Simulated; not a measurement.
# TiTeSe (P3m1): reference runs

How does TiTeSe come out in PBE? The cell is run as given and disturbed.

Everything below comes from runs of the program. Logs are shortened: lines on timing, memory, paths and dates and some standing lists are left out, and cuts for length are marked.

### Step 1. Starting point

Symmetry: P3m1, No. 156, trigonal system. Conventional cell: a = 3.685 Å, b = 3.685 Å, c = 6.635 Å, α = 90.00°, β = 90.00°, γ = 120.00°. Te (site symmetry 3m) has 3 Ti at 2.79 Å as nearest neighbours. Se (site symmetry 3m) has 3 Ti at 2.54 Å as nearest neighbours. Ti (site symmetry 3m) has 3 Se at 2.54 Å and 3 Te at 2.79 Å as nearest neighbours.

The cell comes from a database or a generator and needn't be the stable form of this composition.

### Step 2. Single point, PBE

The input, input.yaml:

```yaml
crystal:
  lattice:
    - [3.6851279116, 0.0, 0.0]
    - [-1.8425639558, 3.1914143876, 0.0]
    - [0.0, 0.0, 6.6347506049]
  atoms:
    - { symbol: Te, position: [0.6666666667, 0.3333333333, 0.25166794] }
    - { symbol: Se, position: [0.3333333333, 0.6666666667, 0.76961768] }
    - { symbol: Ti, position: [0.0, 0.0, 0.97871539] }
hamiltonian:
  xc: pbe
  pseudopotentials: { kind: paw }
kpoints:
  mp_grid: { grid: [8, 8, 4] }
scf:
  occupations: { method: fermi_dirac, width: 0.05 }
output:
  forces: true
  stress: true
  eigenvalues: true
  write_density: true
  write_potential: true
  elf: true
  volumetric_format: npy
```

Potentials or basis: built-in PAW.

On the command line:

```
$ dft run input.yaml --threads 2 --pin off --max-ram 5120MiB --backend cpu --events-out ev --progress --plain --runs-dir out
```

The program printed:

```text
Warning: RAYON_NUM_THREADS=2 ignored (pool sized by the plan → 2); use --threads N
Engine: dft, x86_64-unknown-linux-gnu
Pseudopotentials: kind: paw
Pseudopotential: Te, paw, valence charge 16, recommended cutoff 420 eV (normal), Te.paw
Pseudopotential: Se, paw, valence charge 16, recommended cutoff 420 eV (normal), Se.paw
Pseudopotential: Ti, paw, valence charge 12, recommended cutoff 420 eV (normal), Ti.paw
Functional definition: PBE
  parameter kappa = 0.804
  parameter beta = 0.06672455060314922
  exchange = pbe_x(kappa = kappa, mu = beta*pi^2/3)
  correlation = pbe_c(beta = beta)
Crystal: 3 atoms, lattice volume = 78.030 Å³
Basis set: ecut = 420 eV, 1535 PW (Γ), exchange–correlation on 50×50×90 points (8 copies of the dense FFT grid, shifted against one another)
Bands: 27, of which v1, the nominal top of the filled ones, is band 22 counted from 1 (21 counted from 0)
Symmetry: 6 space group operations
Space group: P3m1 (ITA 156), of the structure as read, at distance tolerance 4.3e-5 Å
k-points: 35 of 256 (time reversal used)
Non-local potential: Te, projectors of the file, l = 0: 2, l = 1: 2, l = 2: 2, l = 3: 2
Non-local potential: Se, projectors of the file, l = 0: 2, l = 1: 2, l = 2: 3, l = 3: 1
Non-local potential: Ti, projectors of the file, l = 0: 3, l = 1: 2, l = 2: 3, l = 3: 1
PAW form: soft (Blöchl's): semilocal exchange-correlation on the pseudo side does not see the compensation charge
PAW one-centre angular grid: Te, 590 points (default); XC on 64 Gauss nodes
PAW one-centre angular grid: Se, 590 points (default); XC on 64 Gauss nodes
PAW one-centre angular grid: Ti, 590 points (default); XC on 64 Gauss nodes
Initial density: superposition of atomic densities (neutral atoms: chi_scale 0, normalization atom), corrected by the library's trained network
Initial wavefunctions: pseudopotential atomic-orbital guess
Functional: x = pbe(κ = 0.804, μ = 0.2195149727645171), c = pbe(β = 0.06672455060314922)
SCF iter   1: F=—  HF=-14951.481119 eV  |F-HF|=—  |Δ(HF+E_count)|=         —  Δρ=2.45e-3  dr2=1.10e-2  ethr=1.77e-3  ⟨swp⟩=5.9  Hψ=4148  notcnv=0
preconditioner: auto → LDOS  [metal: Δε(μ)=0.087 eV  Ē_g=6.664 eV  σ=0.050 eV  W_gap=0.41  n_scr=22 (ndim 8)  ℏωp=16.8 eV  f_vac=0.066  D(μ)=1.01/eV (n_scr^D=2)  β→1.0]
SCF iter   2: F=—  HF=-14951.483188 eV  |F-HF|=—  |Δ(HF+E_count)|=   2.07e-3  Δρ=3.45e-3  dr2=2.42e-2  ethr=2.50e-5  ⟨swp⟩=2.0  Hψ=1960  notcnv=0
SCF iter   3: F=—  HF=-14951.479810 eV  |F-HF|=—  |Δ(HF+E_count)|=   3.38e-3  Δρ=1.05e-3  dr2=2.38e-3  ethr=2.50e-5  ⟨swp⟩=2.0  Hψ=1365  notcnv=0
SCF iter   4: F=—  HF=-14951.479580 eV  |F-HF|=—  |Δ(HF+E_count)|=   2.30e-4  Δρ=1.88e-4  dr2=7.00e-5  ethr=5.40e-6  ⟨swp⟩=2.0  Hψ=1031  notcnv=0
SCF iter   5: F=—  HF=-14951.479603 eV  |F-HF|=—  |Δ(HF+E_count)|=   2.31e-5  Δρ=3.73e-5  dr2=1.53e-6  ethr=1.59e-7  ⟨swp⟩=2.0  Hψ=1503  notcnv=0
SCF iter   6: F=—  HF=-14951.479604 eV  |F-HF|=—  |Δ(HF+E_count)|=   2.41e-7  Δρ=1.18e-5  dr2=1.12e-7  ethr=3.48e-9  ⟨swp⟩=2.0  Hψ=1501  notcnv=0
SCF iter   7: F=-14951.479604 eV  HF=-14951.479604 eV  |F-HF|=2.93e-10  |Δ(HF+E_count)|=   6.91e-8  Δρ=4.09e-6  dr2=1.26e-8  ethr=2.27e-10  ⟨swp⟩=9.9  Hψ=6096  notcnv=0
SCF 1 converged in 7 iterations: F = -14951.479604 eV  dr2 = 1.26e-8
SCF converged after 7 iterations
Free energy (F): -14951.479604 eV
Harris-Foulkes:  -14951.479604 eV  (|F-HF|=2.93e-10)
Internal energy: -14951.470595 eV  (E = F + TS)
E sigma→0 (E₀):  -14951.475100 eV
Entropy (-TS):   -0.009008 eV (-3.003 meV/atom)
Fermi energy:    9.019706 eV
--- Per-component energies (eV) ---
  E_band       = -838.852624
  E_kinetic    = 570.841366
  E_local      = -5115.696576  (includes V_loc(G=0)·N_el)
  E_nonlocal   = -898.645240
  E_hartree    = 2630.165915
  E_xc         = -326.476642
  E_vxc        = -324.921458  (∫ρ·V_xc dr)
  E_paw        = -7620.622880  (= ΣΔE_a)
  E_vpaw       = -330.763016  (= ΣTr[D̂ρ^β])
  E_aug_tail   = -0.000656  (compensation charges beyond the density's cutoff)
  E_ewald      = -4191.035883
  E_smearing   = -0.009008  (= −TS)
  E_closure    = 0.000000  (closes the sum)
  Σ components = -14951.479604   (vs F -14951.479604, Δ=0.00e0)
--- Forces (eV/Å), atoms counted from 1 ---
  atom   1  Te     0.00000000     0.00000000     0.18758153
  atom   2  Se     0.00000000    -0.00000000    -0.11435677
  atom   3  Ti     0.00000000    -0.00000000    -0.07317575
  max |Σ_I F_I| component: 4.90e-5 eV/Å
--- Stress (GPa, compression-positive) ---
       -0.065953       0.000000      -0.000000
        0.000000      -0.065953      -0.000000
       -0.000000      -0.000000       1.367084
  P = ⅓ Tr σ = 0.4117 GPa (4.117 kbar)
--- Band table (eV; the first three rows and the last of 35) ---
  k-point 0: bands = ["-48.5973", "-38.4371", "-38.4371", "-38.4315", "-38.4288", "-38.4288", "-27.4171", "-27.4171", "-27.3621", "-27.3621", "-27.3408", "-24.8389", "-24.8389", "-24.8128", "-4.4403", "-2.4896", "4.0421", "6.6498", "6.6498", "8.5174", "9.3611", "9.3611", "9.8597", "9.9018", "9.9018", "12.3256", "12.3256"]
  k-point 1: bands = ["-48.5973", "-38.4371", "-38.4371", "-38.4315", "-38.4288", "-38.4288", "-27.4171", "-27.4171", "-27.3621", "-27.3621", "-27.3408", "-24.8389", "-24.8389", "-24.8128", "-4.4004", "-2.5846", "4.4644", "6.6591", "6.6591", "7.6296", "9.3579", "9.3579", "9.8453", "9.8453", "10.0378", "12.4165", "12.4165"]
  k-point 2: bands = ["-48.5973", "-38.4371", "-38.4371", "-38.4315", "-38.4288", "-38.4288", "-27.4170", "-27.4170", "-27.3621", "-27.3621", "-27.3408", "-24.8389", "-24.8389", "-24.8128", "-4.3570", "-2.6807", "5.1417", "6.6391", "6.6685", "6.6685", "9.3548", "9.3548", "9.7914", "9.7914", "10.1153", "12.5066", "12.5066"]
  k-point 34: bands = ["-48.5930", "-38.4371", "-38.4366", "-38.4309", "-38.4286", "-38.4283", "-27.4129", "-27.4079", "-27.3671", "-27.3653", "-27.3344", "-24.8872", "-24.8705", "-24.7933", "-3.4662", "-1.1661", "4.5759", "4.9192", "5.5939", "6.1570", "6.9799", "7.1634", "9.7386", "10.1363", "10.1835", "11.4541", "12.3779"]
```

Run time: 9.6 s. Hardware: 2 threads of Intel Xeon at 2.70GHz, shared host; peak memory 0.41 GiB.

Results:

```yaml
Free_energy: -14951.4796 eV
Pressure: 0.4 GPa
Largest_force: 0.188 eV/Å
Band_gap_on_the_k_mesh: none (metal or under the smearing width)
```

Forces on the atoms (eV/Å):
```
Te   0.000  0.000  0.188
Se   0.000  0.000 -0.114
Ti   0.000  0.000 -0.073
```

Levels at points of the mesh, in eV from the Fermi level:
```tsv
k point	band 18	band 19	band 20	band 21	band 22	band 23	band 24	band 25	band 26	band 27
(0.00, 0.00, 0.00)	-2.37	-2.37	-0.50	0.34	0.34	0.84	0.88	0.88	3.31	3.31
(0.00, 0.00, -0.50)	-2.38	-2.35	-2.35	0.34	0.34	0.77	0.77	1.10	3.49	3.49
(0.00, -0.50, 0.00)	-3.90	-2.78	-2.43	-2.23	-0.96	0.10	1.13	1.43	2.74	3.25
(0.00, -0.50, -0.50)	-4.34	-2.57	-2.49	-1.48	-0.80	-0.06	1.13	1.40	2.93	3.31
```

Caveat: this functional lacks dispersion, which binds the layers, so the pressure and a relaxed spacing across them are unreliable.

### Step 3. Single point, PBE (atoms moved at random, drawn with an rms of 0.05 Å)

The input, input.yaml:

```yaml
crystal:
  lattice:
    - [3.6851279116, 0.0, 0.0]
    - [-1.8425639558, 3.1914143876, 0.0]
    - [0.0, 0.0, 6.6347506049]
  atoms:
    - { symbol: Te, position: [0.674616, 0.339068, 0.248117] }
    - { symbol: Se, position: [0.323568, 0.643396, 0.762562] }
    - { symbol: Ti, position: [0.017159, -0.000454, 0.982415] }
hamiltonian:
  xc: pbe
  pseudopotentials: { kind: paw }
kpoints:
  mp_grid: { grid: [8, 8, 4] }
scf:
  occupations: { method: fermi_dirac, width: 0.05 }
output:
  forces: true
  stress: true
  eigenvalues: true
```

Potentials or basis: built-in PAW.

On the command line:

```
$ dft run input.yaml --threads 2 --pin off --max-ram 5120MiB --backend cpu --events-out ev --progress --plain --runs-dir out
```

The program printed:

```text
Warning: RAYON_NUM_THREADS=2 ignored (pool sized by the plan → 2); use --threads N
Engine: dft, x86_64-unknown-linux-gnu
Pseudopotentials: kind: paw
Pseudopotential: Te, paw, valence charge 16, recommended cutoff 420 eV (normal), Te.paw
Pseudopotential: Se, paw, valence charge 16, recommended cutoff 420 eV (normal), Se.paw
Pseudopotential: Ti, paw, valence charge 12, recommended cutoff 420 eV (normal), Ti.paw
Functional definition: PBE
  parameter kappa = 0.804
  parameter beta = 0.06672455060314922
  exchange = pbe_x(kappa = kappa, mu = beta*pi^2/3)
  correlation = pbe_c(beta = beta)
Crystal: 3 atoms, lattice volume = 78.030 Å³
Basis set: ecut = 420 eV, 1535 PW (Γ), exchange–correlation on 50×50×90 points (8 copies of the dense FFT grid, shifted against one another)
Bands: 27, of which v1, the nominal top of the filled ones, is band 22 counted from 1 (21 counted from 0)
Symmetry: 1 space group operations
Space group: P1 (ITA 1), of the structure as read, at distance tolerance 4.3e-5 Å
k-points: 132 of 256 (time reversal used)
Non-local potential: Te, projectors of the file, l = 0: 2, l = 1: 2, l = 2: 2, l = 3: 2
Non-local potential: Se, projectors of the file, l = 0: 2, l = 1: 2, l = 2: 3, l = 3: 1
Non-local potential: Ti, projectors of the file, l = 0: 3, l = 1: 2, l = 2: 3, l = 3: 1
PAW form: soft (Blöchl's): semilocal exchange-correlation on the pseudo side does not see the compensation charge
PAW one-centre angular grid: Te, 590 points (default); XC on 64 Gauss nodes
PAW one-centre angular grid: Se, 590 points (default); XC on 64 Gauss nodes
PAW one-centre angular grid: Ti, 590 points (default); XC on 64 Gauss nodes
Initial density: superposition of atomic densities (neutral atoms: chi_scale 0, normalization atom), corrected by the library's trained network
Initial wavefunctions: pseudopotential atomic-orbital guess
Functional: x = pbe(κ = 0.804, μ = 0.2195149727645171), c = pbe(β = 0.06672455060314922)
SCF iter   1: F=—  HF=-14951.441386 eV  |F-HF|=—  |Δ(HF+E_count)|=         —  Δρ=2.90e-3  dr2=1.44e-2  ethr=1.77e-3  ⟨swp⟩=6.0  Hψ=15580  notcnv=0
preconditioner: auto → LDOS  [metal: Δε(μ)=0.022 eV  Ē_g=6.620 eV  σ=0.050 eV  W_gap=0.11  n_scr=22 (ndim 8)  ℏωp=16.8 eV  f_vac=0.062  D(μ)=0.98/eV (n_scr^D=2)  β→1.0]
SCF iter   2: F=—  HF=-14951.444088 eV  |F-HF|=—  |Δ(HF+E_count)|=   2.70e-3  Δρ=4.34e-3  dr2=3.49e-2  ethr=3.27e-5  ⟨swp⟩=2.0  Hψ=7390  notcnv=0
SCF iter   3: F=—  HF=-14951.439749 eV  |F-HF|=—  |Δ(HF+E_count)|=   4.34e-3  Δρ=8.24e-4  dr2=1.41e-3  ethr=3.27e-5  ⟨swp⟩=2.0  Hψ=5148  notcnv=0
SCF iter   4: F=—  HF=-14951.439625 eV  |F-HF|=—  |Δ(HF+E_count)|=   1.24e-4  Δρ=1.80e-4  dr2=7.44e-5  ethr=3.21e-6  ⟨swp⟩=2.0  Hψ=4336  notcnv=0
SCF iter   5: F=—  HF=-14951.439616 eV  |F-HF|=—  |Δ(HF+E_count)|=   9.05e-6  Δρ=3.38e-5  dr2=1.06e-6  ethr=1.69e-7  ⟨swp⟩=2.0  Hψ=5679  notcnv=0
SCF iter   6: F=-14951.439616 eV  HF=-14951.439616 eV  |F-HF|=9.46e-10  |Δ(HF+E_count)|=   2.24e-7  Δρ=1.10e-5  dr2=8.91e-8  ethr=2.27e-10  ⟨swp⟩=6.8  Hψ=15641  notcnv=0
SCF 1 converged in 6 iterations: F = -14951.439616 eV  dr2 = 8.91e-8
SCF converged after 6 iterations
Free energy (F): -14951.439616 eV
Harris-Foulkes:  -14951.439616 eV  (|F-HF|=9.46e-10)
Internal energy: -14951.430620 eV  (E = F + TS)
E sigma→0 (E₀):  -14951.435118 eV
Entropy (-TS):   -0.008996 eV (-2.999 meV/atom)
Fermi energy:    8.952192 eV
--- Per-component energies (eV) ---
  E_band       = -838.715680
  E_kinetic    = 570.461263
  E_local      = -5080.039216  (includes V_loc(G=0)·N_el)
  E_nonlocal   = -898.523850
  E_hartree    = 2612.539438
  E_xc         = -326.345219
  E_vxc        = -324.748475  (∫ρ·V_xc dr)
  E_paw        = -7620.710083  (= ΣΔE_a)
  E_vpaw       = -330.939410  (= ΣTr[D̂ρ^β])
  E_aug_tail   = -0.000656  (compensation charges beyond the density's cutoff)
  E_ewald      = -4208.812297
  E_smearing   = -0.008996  (= −TS)
  E_closure    = 0.000000  (closes the sum)
  Σ components = -14951.439616   (vs F -14951.439616, Δ=0.00e0)
--- Forces (eV/Å), atoms counted from 1 ---
  atom   1  Te     0.06467666    -0.15828232     0.48409305
  atom   2  Se     0.11587142     0.29222031     0.25188079
  atom   3  Ti    -0.18054031    -0.13393635    -0.73616467
  max |Σ_I F_I| component: 1.91e-4 eV/Å
--- Stress (GPa, compression-positive) ---
       -0.768139      -0.022884      -0.095359
       -0.022884       0.077904      -1.386992
       -0.095359      -1.386993       1.274696
  P = ⅓ Tr σ = 0.1948 GPa (1.948 kbar)
--- Band table (eV; the first three rows and the last of 132) ---
  k-point 0: bands = ["-48.6361", "-38.3904", "-38.3835", "-38.3782", "-38.3769", "-38.3705", "-27.4538", "-27.4521", "-27.3995", "-27.3990", "-27.3770", "-24.8734", "-24.8701", "-24.8520", "-4.3456", "-2.5487", "4.0423", "6.7465", "6.8461", "8.6356", "9.2811", "9.3091", "9.6389", "9.8189", "9.8872", "12.1871", "12.3401"]
  k-point 1: bands = ["-48.6361", "-38.3904", "-38.3835", "-38.3782", "-38.3769", "-38.3705", "-27.4538", "-27.4521", "-27.3995", "-27.3990", "-27.3770", "-24.8734", "-24.8701", "-24.8520", "-4.2993", "-2.6510", "4.4713", "6.7550", "6.8546", "7.6727", "9.2754", "9.2997", "9.7615", "9.7952", "9.9345", "12.2860", "12.4217"]
  k-point 2: bands = ["-48.6361", "-38.3904", "-38.3835", "-38.3782", "-38.3769", "-38.3705", "-27.4538", "-27.4521", "-27.3995", "-27.3990", "-27.3770", "-24.8734", "-24.8701", "-24.8520", "-4.2480", "-2.7559", "5.1682", "6.5996", "6.7663", "6.9098", "9.2691", "9.2895", "9.7216", "9.7452", "10.0206", "12.3838", "12.5028"]
  k-point 131: bands = ["-48.6322", "-38.3902", "-38.3829", "-38.3783", "-38.3767", "-38.3699", "-27.4541", "-27.4395", "-27.4045", "-27.4015", "-27.3712", "-24.9305", "-24.8828", "-24.8348", "-3.4301", "-1.4190", "3.9624", "4.6765", "6.4332", "6.6550", "7.6289", "8.1207", "8.8787", "10.1283", "10.4256", "11.8959", "12.3531"]
```

Wall time 12 s (2 threads of Intel Xeon at 2.70GHz, shared host); peak memory 0.53 GiB.

Results:

| Property | Result |
| --- | --- |
| Free energy | -14951.4396 eV |
| Pressure | 0.2 GPa |
| Largest force | 0.770 eV/Å |
| Band gap on the k mesh | none (metal or under the smearing width) |

Forces on the atoms (eV/Å):
```
Te   0.065 -0.158  0.484
Se   0.116  0.292  0.252
Ti  -0.181 -0.134 -0.736
```
